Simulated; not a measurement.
Structure from Materials Project entry mp-19338 (possibly hypothetical), not relaxed further.

An input for LiMoO$_{2}$ and the output that it gave: DFT, r2SCAN, all-electron LAPW, scalar-relativistic.

Command: `dft run input.yaml --threads 1 --pin off --max-ram 4096MiB --backend cpu --events-out ev --progress --plain --runs-dir out` The run took 3.3 min on 1 thread of Arm Neoverse V2 (shared host).

```yaml
crystal:
  lattice:
    - [1.3846350788, 0.7994194355, 5.349834149]
    - [-1.3846350788, 0.7994194355, 5.349834149]
    - [0.0, -1.598838871, 5.349834149]
  atoms:
    - { symbol: Li, position: [0.5, 0.5, 0.5] }
    - { symbol: Mo, position: [0.0, 0.0, 0.0] }
    - { symbol: O, position: [0.24639321, 0.24639321, 0.24639321] }
    - { symbol: O, position: [0.75360679, 0.75360679, 0.75360679] }
kpoints:
  mp_grid: { grid: [15, 15, 15] }
  band_path:
    path:
      - [0.0, 0.0, 0.0]
      - [0.5, 0.5, 0.5]
      - [0.8184473507, 0.1815526493, 0.5]
      - [0.5, -0.1815526493, 0.1815526493]
      - [0.5, 0.0, 0.0]
      - [0.0, 0.0, 0.0]
      - [0.3407763247, -0.3407763247, 0.0]
      - [0.6592236753, 0.0, 0.3407763247]
      - [0.5, 0.0, 0.5]
    npoints: 14
scf:
  occupations: { method: fermi_dirac, width: 0.05 }
hamiltonian:
  xc: r2scan
  pseudopotentials: { kind: all_electron, lapw: { basis_error: 0.001 } }
output:
  forces: true
  stress: true
  eigenvalues: true
  fatbands: true
  populations: true
  dos: { projected: true, de: 0.2, e_range: [-14, 8] }
```

What the program printed:

```
Li: projections on atomic orbitals take those of the free atom 1s2 2s1, of charge +0.00 (hamiltonian.pseudopotentials.projection_atoms)
Mo: projections on atomic orbitals take those of the free atom 1s2 2s2 2p6 3s2 3p6 3d10 4s2 4p6 4d5 5s1, of charge +0.00 (hamiltonian.pseudopotentials.projection_atoms)
O: projections on atomic orbitals take those of the free atom 1s2 2s2 2p4, of charge +0.00 (hamiltonian.pseudopotentials.projection_atoms)
LAPW: plane waves up to 9.660 Å⁻¹, error target 1.0e-3 eV per atom; small_component_spin mean_spin; Li in spheres of 1.075 Å, 3 of its electrons in bands, Dirac shells []; O in spheres of 0.973 Å, 8 of its electrons in bands, Dirac shells []; Mo in spheres of 1.150 Å, 32 of its electrons in bands, Dirac shells []
Engine: dft
Pseudopotentials: kind: all_electron
Pseudopotential: Li, LAPW, valence charge 3, Koelling and Harmon's equation, gaussian nucleus
Pseudopotential: Mo, LAPW, valence charge 32, Koelling and Harmon's equation, gaussian nucleus
Pseudopotential: O, LAPW, valence charge 8, Koelling and Harmon's equation, gaussian nucleus
Functional definition: r2SCAN
  parameter k0 = 0.174
  parameter k1 = 0.065
  parameter a1 = 4.9479
  exchange = r2scan_x(k0 = k0, k1 = k1, a1 = a1)
  correlation = r2scan_c
Crystal: 4 atoms, lattice volume = 35.531 Å³
Basis set: ecut = 355.5608524380853 eV, 563 PW (Γ), FFT grids on a1−a3, a2−a3, a3, exchange–correlation at level 3
Bands: 31, of which v1, the nominal top of the filled ones, is band 26 counted from 1 (25 counted from 0)
Symmetry: 12 space group operations
Space group: R-3m (ITA 166), of the structure as read, at distance tolerance 3.3e-5 Å
k-points: 344 of 3375
Non-local potential: Li, projectors of the file, none
Non-local potential: Mo, projectors of the file, none
Non-local potential: O, projectors of the file, none
Initial density: superposition of atomic densities (chi_scale 0.1, normalization cell, long waves kept (reshape's long-wave potential 0.32 eV rms))
Initial wavefunctions: plane waves of lowest kinetic energy (no species holds an atomic orbital)
Functional: x = r2scan, c = r2scan; τ floored in thin density (d = 2e-4 eV/Å³)
iter 1 solved again at ethr=2.40e-2 eV; its pass at ethr=1.00e-1 eV (dr2=1.23e1 eV) is discarded
SCF iter   1: F=—  HF=-114506.425141 eV  |F-HF|=—  |Δ(HF+E_count)|=         —  Δρ=1.50e-1  dr2=1.22e1  dr2_τ=6.40e0  ethr=2.40e-2  ⟨swp⟩=2.0  Hψ=73328  notcnv=0
preconditioner: auto → Kerker (q_TF=auto, 2.898 Å⁻¹)  [metal: Δε(μ)=0.009 eV  Ē_g=15.664 eV  σ=0.050 eV  W_gap=0.05  n_scr=16 (ndim 8)  ℏωp=27.2 eV  f_vac=0.000  D(μ)=0.73/eV (n_scr^D=2)]
iter 2 solved again at ethr=1.29e-3 eV; its pass at ethr=2.40e-2 eV (dr2=6.56e-1 eV) is discarded
SCF iter   2: F=—  HF=-114501.429003 eV  |F-HF|=—  |Δ(HF+E_count)|=    5.00e0  Δρ=2.83e-2  dr2=6.53e-1  dr2_τ=3.35e0  ethr=1.29e-3  ⟨swp⟩=2.0  Hψ=53679  notcnv=0
SCF iter   3: F=—  HF=-114501.477083 eV  |F-HF|=—  |Δ(HF+E_count)|=         —  Δρ=4.08e-2  dr2=1.29e0  dr2_τ=9.67e-2  ethr=1.28e-3  ⟨swp⟩=2.0  Hψ=33267  notcnv=0
the basis was enlarged: its passes take 2.4 MiB over the memory plan, 1 of 1 planned eigensolver slots
SCF iter   4: F=—  HF=-114501.420659 eV  |F-HF|=—  |Δ(HF+E_count)|=   5.64e-2  Δρ=1.04e-2  dr2=1.29e-1  dr2_τ=3.56e-1  ethr=1.28e-3  ⟨swp⟩=2.8  Hψ=31990  notcnv=0
SCF iter   5: F=—  HF=-114501.393565 eV  |F-HF|=—  |Δ(HF+E_count)|=   2.71e-2  Δρ=3.15e-3  dr2=1.65e-2  dr2_τ=6.52e-2  ethr=2.52e-4  ⟨swp⟩=2.6  Hψ=33970  notcnv=0
SCF iter   6: F=—  HF=-114501.389106 eV  |F-HF|=—  |Δ(HF+E_count)|=   4.46e-3  Δρ=2.79e-3  dr2=1.17e-2  dr2_τ=1.29e-2  ethr=3.23e-5  ⟨swp⟩=2.1  Hψ=32414  notcnv=0
SCF iter   7: F=—  HF=-114501.386229 eV  |F-HF|=—  |Δ(HF+E_count)|=   2.88e-3  Δρ=6.25e-4  dr2=4.47e-4  dr2_τ=1.77e-3  ethr=2.29e-5  ⟨swp⟩=2.0  Hψ=32062  notcnv=0
SCF iter   8: F=—  HF=-114501.386193 eV  |F-HF|=—  |Δ(HF+E_count)|=   3.62e-5  Δρ=5.79e-4  dr2=2.35e-4  dr2_τ=1.26e-4  ethr=8.76e-7  ⟨swp⟩=3.0  Hψ=34188  notcnv=0
SCF iter   9: F=—  HF=-114501.386132 eV  |F-HF|=—  |Δ(HF+E_count)|=   6.05e-5  Δρ=9.65e-5  dr2=3.90e-6  dr2_τ=4.22e-5  ethr=4.62e-7  ⟨swp⟩=2.0  Hψ=31930  notcnv=0
SCF iter  10: F=—  HF=-114501.386116 eV  |F-HF|=—  |Δ(HF+E_count)|=   1.65e-5  Δρ=3.05e-5  dr2=5.28e-7  dr2_τ=7.08e-8  ethr=7.64e-9  ⟨swp⟩=3.0  Hψ=32692  notcnv=0
SCF iter  11: F=-114501.386116 eV  HF=-114501.386116 eV  |F-HF|=9.42e-8  |Δ(HF+E_count)|=   1.28e-9  Δρ=1.16e-5  dr2=7.66e-8  dr2_τ=6.00e-8  ethr=1.04e-9  ⟨swp⟩=2.7  Hψ=32260  notcnv=0
SCF 1 converged in 11 iterations: F = -114501.386116 eV  dr2 = 7.66e-8
NSCF: frozen V_eff on 113 k-points
SCF converged after 11 iterations
Free energy (F): -114501.386116 eV
Harris-Foulkes:  -114501.386116 eV  (|F-HF|=9.42e-8)
Internal energy: -114501.378519 eV  (E = F + TS)
E sigma→0 (E₀):  -114501.382317 eV
Entropy (-TS):   -0.007597 eV (-1.899 meV/atom)
Fermi energy:    15.075229 eV
--- Per-component energies (eV) ---
  E_band       = -7358.580962
  E_kinetic    = 118486.549063
  E_xc         = -3911.397342
  E_electrostatic = -229076.530240  (all electrons and nuclei)
  E_smearing   = -0.007597  (= −TS)
  E_closure    = 0.000000  (closes the sum)
  Σ components = -114501.386116   (vs F -114501.386116, Δ=0.00e0)
  Basis errors (estimates in eV, not in F): energy 4.6e-4 per atom: plane waves 4.1e-4 (2.0e-4 summed), levels above the bands 3.3e-100, relativity 9.9e-8, radial functions 5.1e-5, core shells 7.6e-10; eigenvalues (radial functions only) 4.8e-6; not estimated: angular momenta, meshes, grids; target (lapw.basis_error) 1.0e-3; muffin-tin radii Li 1.075 Å, O 0.973 Å, Mo 1.150 Å
--- Forces (eV/Å), atoms counted from 1 ---
  atom   1  Li     0.00000000     0.00000000    -0.00000000
  atom   2  Mo     0.00000000     0.00000000    -0.00000000
  atom   3  O      0.00000000     0.00000000     0.15398761
  atom   4  O      0.00000000    -0.00000000    -0.15398761
  max |Σ_I F_I| component: 0.00e0 eV/Å
--- Stress (GPa, compression-positive) ---
       -0.276712       0.000000       0.000000
        0.000000      -0.276712      -0.000000
        0.000000      -0.000000      -1.220036
  P = ⅓ Tr σ = -0.5912 GPa (-5.912 kbar)
--- Band table (eV; the first three rows and the last of 344) ---
  k-point 0: bands = ["-497.0144", "-497.0144", "-467.7039", "-367.9844", "-367.9704", "-367.9704", "-206.4145", "-206.4145", "-206.4070", "-206.3966", "-206.3966", "-49.0018", "-31.4732", "-22.4586", "-21.6592", "-21.6592", "-6.4375", "-5.3093", "6.6917", "9.8072", "9.8072", "10.8809", "12.0244", "12.0244", "13.2249", "14.5548", "14.5548", "18.1520", "18.1520", "20.0056", "22.8744"]
  k-point 1: bands = ["-497.0144", "-497.0144", "-467.7039", "-367.9844", "-367.9704", "-367.9704", "-206.4145", "-206.4145", "-206.4070", "-206.3966", "-206.3966", "-48.9927", "-31.4714", "-22.4448", "-21.7240", "-21.6728", "-6.3779", "-5.3155", "6.8102", "9.5266", "9.8479", "11.0340", "11.7021", "11.9121", "13.2956", "14.4942", "14.6842", "18.0822", "18.1893", "20.2328", "23.2730"]
  k-point 2: bands = ["-497.0144", "-497.0144", "-467.7039", "-367.9844", "-367.9704", "-367.9704", "-206.4145", "-206.4145", "-206.4070", "-206.3966", "-206.3966", "-48.9668", "-31.4661", "-22.4058", "-21.9044", "-21.7112", "-6.2113", "-5.3314", "7.1257", "9.0509", "9.9339", "10.8816", "11.1598", "11.6658", "13.3867", "14.4287", "15.0220", "18.0215", "18.2934", "20.8324", "24.2479"]
  k-point 343: bands = ["-497.0144", "-497.0144", "-467.7039", "-367.9844", "-367.9704", "-367.9704", "-206.4145", "-206.4145", "-206.4070", "-206.3966", "-206.3966", "-48.9927", "-31.4717", "-22.4442", "-21.7240", "-21.6728", "-6.2024", "-5.5280", "7.5919", "8.9566", "9.8944", "10.1823", "11.5948", "11.8285", "13.9526", "14.5311", "14.7083", "18.0558", "18.1918", "20.7753", "23.5489"]
--- Löwdin populations: 4 sites ---
  site symbol       q [e]
     0     Li      2.2647
     1     Mo     41.0134
     2      O      8.7922
     3      O      8.7922
  spilling = 0.002252 (of n_electrons = 61.000000)
```

Spin polarisation is left out, and whether a magnetic state lies lower isn't shown here.
